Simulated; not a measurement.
## Varying the input for NaS

The reference input for the program (plane-wave DFT with PAW):

```yaml
crystal:
  lattice:
    - [0.0, 2.86999, 2.86999]
    - [2.86999, 0.0, 2.86999]
    - [2.86999, 2.86999, 0.0]
  atoms:
    - { symbol: Na, position: [0.0, 0.0, 0.0] }
    - { symbol: S, position: [0.5, 0.5, 0.5], spin: 1.0 }
basis:
  ecutwfc: 420
kpoints:
  mp_grid: { grid: [4, 4, 4] }
hamiltonian:
  xc: pbe
scf:
  occupations: { method: gaussian, width: 0.1 }
  lower_state_search: "off"
output:
  forces: true
  stress: true
  eigenvalues: true
  populations: true
magnetization:
  spin_polarized: true
```

Command:

```bash
dft run input.yaml --threads 1 --pin off --max-ram 1331MiB --backend cpu --events-out ev --progress --plain --runs-dir out
```

The run converges in 9 SCF iterations on 8 irreducible k-points: pressure -0.16 GPa, no gap, cell moment 1.00 μB. It warns that the state wasn't tested for a lower one.

These settings were drawn at random to show what each does; none of the numbers is a converged property of the crystal. Each trial's input is given as a difference from the reference's; energies are extrapolated to zero smearing where there is one, and pressure is positive in compression.

Trial 1:

```diff
 crystal:
   atoms:
-    - { symbol: S, position: [0.5, 0.5, 0.5], spin: 1.0 }
+    - { symbol: S, position: [0.5, 0.5, 0.5], spin: 0.89 }
 kpoints:
-  mp_grid: { grid: [4, 4, 4] }
+  mp_grid: { grid: [2, 2, 2], shift: [0, 0, 0.5] }
 scf:
-  occupations: { method: gaussian, width: 0.1 }
+  occupations: { method: cold, width: 0.011 }
```

The run converges in 9 SCF iterations on 2 irreducible k-points: energy 5.18 meV per atom above the reference, pressure -0.04 GPa, no gap, cell moment 1.00 μB. It warns that the state wasn't tested for a lower one; that the mesh lowers the symmetry.

Trial 2:

```diff
 crystal:
   atoms:
-    - { symbol: S, position: [0.5, 0.5, 0.5], spin: 1.0 }
+    - { symbol: S, position: [0.5, 0.5, 0.5], spin: 0.89 }
-basis:
-  ecutwfc: 420
+basis: {}
 hamiltonian:
+  hubbard: { sites: [{ species: S, l: p, u_eff: 1.1 }] }
 scf:
+  max_iter: 51
+relax:
+  adjacent_minimum: "off"
+  f_tol: 0.02
+elastic: {}
```

The program refuses the input:

```text
Error: YAML parse error: relax, elastic: an input makes one kind of run: give each of these sections an input of its own (the manual's quickstart, § A run on a saved structure, says how one follows another)
```

Next try, with these keys changed back:

```diff
-relax:
-  adjacent_minimum: "off"
-  f_tol: 0.02
-elastic: {}
```

The run converges in 10 SCF iterations on 8 irreducible k-points: pressure -0.24 GPa, no gap, cell moment 1.00 μB. It warns that the count of filled bands differs between k-points. Under a U the state reached may not be the lowest.

Trial 3:

```diff
 crystal:
   atoms:
-    - { symbol: S, position: [0.5, 0.5, 0.5], spin: 1.0 }
+    - { symbol: S, position: [0.5, 0.5, 0.5], spin: 0.89 }
-basis:
-  ecutwfc: 420
+basis: {}
 scf:
+  max_iter: 40
```

The run converges in 10 SCF iterations on 8 irreducible k-points: the reference's energy to 0.01 meV per atom, pressure -0.16 GPa, no gap, cell moment 1.00 μB.

Trial 4:

```diff
 crystal:
   atoms:
-    - { symbol: S, position: [0.5, 0.5, 0.5], spin: 1.0 }
+    - { symbol: S, position: [0.5, 0.5, 0.5] }
 basis:
-  ecutwfc: 420
+  ecutwfc: "20 Ry"
 kpoints:
-  mp_grid: { grid: [4, 4, 4] }
+  mp_grid: { kspacing: 0.77 }
 scf:
-  occupations: { method: gaussian, width: 0.1 }
-  lower_state_search: "off"
+  occupations: { method: tetrahedron_uncorrected }
+  convergence: { dr2_threshold: "1e-2 eV" }
 output:
-  populations: true
```

The run converges in 6 SCF iterations on 4 irreducible k-points: energy 125 meV per atom above the reference, pressure 0.41 GPa, no gap, cell moment 1.00 μB. It warns that the printed bands weren't solved further after the SCF; that the cutoff lies under the recommended one, 420 eV for these potentials; that the SCF threshold is loose for the forces; that no starting moments were given; that the state wasn't tested for a lower one; that the SCF threshold is loose for the stress.

Trial 5:

```diff
 crystal:
   atoms:
-    - { symbol: S, position: [0.5, 0.5, 0.5], spin: 1.0 }
+    - { symbol: S, position: [0.5, 0.5, 0.5], spin: 0.89 }
 basis:
+  ecutrho_ratio: 6
 kpoints:
-  mp_grid: { grid: [4, 4, 4] }
+  mp_grid: { kspacing: 0.89 }
 hamiltonian:
+  hubbard: { sites: [{ species: S, l: p, u_eff: 2.9 }] }
```

The run converges in 11 SCF iterations on 4 irreducible k-points: pressure -0.15 GPa, no gap, cell moment 1.00 μB. It warns that the count of filled bands differs between k-points; that the state wasn't tested for a lower one.

Trial 6 (volume scaled):

```diff
 crystal:
   lattice:
-    - [0.0, 2.86999, 2.86999]
-    - [2.86999, 0.0, 2.86999]
-    - [2.86999, 2.86999, 0.0]
+    - [0.0, 2.782188231, 2.782188231]
+    - [2.782188231, 0.0, 2.782188231]
+    - [2.782188231, 2.782188231, 0.0]
   atoms:
-    - { symbol: S, position: [0.5, 0.5, 0.5], spin: 1.0 }
+    - { symbol: S, position: [0.5, 0.5, 0.5], spin: 0.89 }
 basis:
+  precision: f64
 kpoints:
-  mp_grid: { grid: [4, 4, 4] }
+  mp_grid: { kspacing: 0.96 }
 hamiltonian:
-  xc: pbe
+  xc: pw92
 scf:
-  lower_state_search: "off"
+  lower_state_search: standard
+  n_extra_bands: 8
```

The run converges in 11 SCF iterations on 4 irreducible k-points: pressure -0.64 GPa, no gap, cell moment 0.97 μB.

Timing: 7 of the runs behind this (inputs of 2 atoms) took 1.2 to 4.2 s of wall time each (median 2.8 s), on one thread (processor not recorded). For example: PBE single point (4 runs), 1.2 to 2.9 s each; PBE+U single point (2 runs), 3.4 to 4.2 s each. The times give a sense of scale, and aren't a controlled comparison. The program was a development build.
